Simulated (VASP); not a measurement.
# CuAu3 (Pm-3m) in VASP: further runs, part 3 of 3

VASP 6.6.1. The steps go on from the part before.

## (5) Electric field gradients, PBE

The input, INCAR:

```
  PREC = Accurate
  ENCUT = 520
  EDIFF = 1E-8
  ISMEAR = -1
  SIGMA = 0.05
  LREAL = F
  LASPH = T
  NELM = 100
  ALGO = Fast
  ISIF = 2
  LWAVE = F
  LCHARG = F
  GGA = PE
  LEFG = T
  NBANDS = 30
```

The input, KPOINTS:

```
Automatic mesh
0
Gamma
  9 9 9
  0.5 0.5 0.5
```

The input, POSCAR:

```
CuAu3
1.0
    3.9800000000      0.0000000000      0.0000000000
    0.0000000000      3.9800000000      0.0000000000
    0.0000000000      0.0000000000      3.9800000000
Cu Au
1 3
Direct
    0.0000000000      0.0000000000      0.0000000000
    0.0000000000      0.5000000000      0.5000000000
    0.5000000000      0.0000000000      0.5000000000
    0.5000000000      0.5000000000      0.0000000000
```

Potentials or basis: VASP PAW PBE potentials, release 64 (Cu, Au).

Launch:

```
> cat potpaw_PBE.64/Cu/POTCAR potpaw_PBE.64/Au/POTCAR > POTCAR
> mpirun -np 1 vasp_std > vasp.out
```

OUTCAR:

```text
PREC = Accurate
   ENCUT = 520
   EDIFF = 1E-8
   ISMEAR = -1
   LREAL = F
   LASPH = T
   NELM = 100
   ISIF = 2
   GGA = PE

 ion  position               nearest neighbor table
   1  0.000  0.000  0.000-   2 2.81   3 2.81   4 2.81   2 2.81   3 2.81   2 2.81   4 2.81   2 2.81
                             3 2.81   4 2.81   3 2.81   4 2.81
   2  0.000  0.500  0.500-   1 2.81   3 2.81   4 2.81   1 2.81   4 2.81   1 2.81   3 2.81   1 2.81
                             3 2.81   4 2.81   4 2.81   3 2.81
   3  0.500  0.000  0.500-   1 2.81   2 2.81   4 2.81   1 2.81   4 2.81   2 2.81   4 2.81   4 2.81
                             1 2.81   2 2.81   1 2.81   2 2.81
[... 1031 lines left out ...]
   1      -0.000    -0.000     0.000    -0.000     0.000    -0.000
   2     -77.250    38.625    38.625     0.000     0.000     0.000
   3      38.625   -77.250    38.625    -0.000     0.000     0.000
   4      38.625    38.625   -77.250    -0.000    -0.000    -0.000
---------------------------------------------------------------------

 Electric field gradients after diagonalization (V/A^2)
 (convention: |V_zz| > |V_xx| > |V_yy|)
----------------------------------------------------------------------
 ion       V_xx      V_yy      V_zz     asymmetry (V_yy - V_xx)/ V_zz
----------------------------------------------------------------------
   1      -0.000    -0.000     0.000       0.028
   2      38.625    38.625   -77.250       0.000
   3      38.625    38.625   -77.250       0.000
   4      38.625    38.625   -77.250       0.000
----------------------------------------------------------------------

           NMR quadrupolar parameters

 Cq : quadrupolar parameter    Cq=e*Q*V_zz/h
 eta: asymmetry parameters     (V_yy - V_xx)/ V_zz
 Q  : nuclear electric quadrupole moment in mb (millibarn)
----------------------------------------------------------------------
 ion       Cq(MHz)       eta       Q (mb)
----------------------------------------------------------------------
   1       0.000       0.028       1.000
   2      -0.187       0.000       1.000
   3      -0.187       0.000       1.000
   4      -0.187       0.000       1.000
----------------------------------------------------------------------
```

stdout:

```text
POSCAR found type information on POSCAR CuAu
 POSCAR found :  2 types and       4 ions
 scaLAPACK will be used
 LDA part: xc-table for (Slater+PW92), standard interpolation
 POSCAR, INCAR and KPOINTS ok, starting setup
 FFT: planning ... GRIDC
 FFT: planning ... GRID_SOFT
 FFT: planning ... GRID
 WAVECAR not read
 entering main loop
WARNING in EDDRMM: call to ZHEGV failed, returncode =   8  4     30
ion   1

ion   2

ion   3

ion   4
```

Wall time 60 s (1 thread of Intel Xeon Platinum 8488C (Sapphire Rapids), shared host); peak memory 0.2 GiB.

Results:

| Quantity | Value |
| --- | --- |
| Free energy | -13.4176 eV |
| Pressure | 7.9 GPa |
| Band gap on the k mesh | none (metal or under the smearing width) |

Electric field gradients, principal values (V/Å²):
```csv
atom,Vxx,Vyy,Vzz
1 Cu,0.000,0.000,0.000
2 Au,38.625,38.625,-77.250
3 Au,38.625,38.625,-77.250
4 Au,38.625,38.625,-77.250
```

Spin-orbit coupling is left out, which matters for the levels of Au.

## (6) Summary

| task | k mesh | k mesh for the DOS | occupations for the DOS | further INCAR settings | gap on the mesh (eV) | pressure (GPa) |
| --- | --- | --- | --- | --- | --- | --- |
| density of states | 9 × 9 × 9 | 14 × 14 × 14 | tetrahedron | ALGO = Fast; EDIFF = 1e-06 | - | - |
| electric field gradients | 9 × 9 × 9 | - | - | ALGO = Fast; EDIFF = 1e-08; NBANDS = 30 | none | 7.9 |
| electric field gradients | 9 × 9 × 9, shifted | - | - | ALGO = Fast; EDIFF = 1e-08; NBANDS = 30 | none | 7.9 |

Alike in all rows: level PBE; potentials or basis VASP PAW PBE potentials, release 64 (Cu, Au); no spin polarisation; cell as given; cutoff (eV) 520; smearing fermi-dirac 0.05 eV.

Caveats: tetrahedron occupations give inexact forces and stress in metals (some runs).

Total energies depend on the potentials used, so only differences within one code and one set of settings carry meaning.
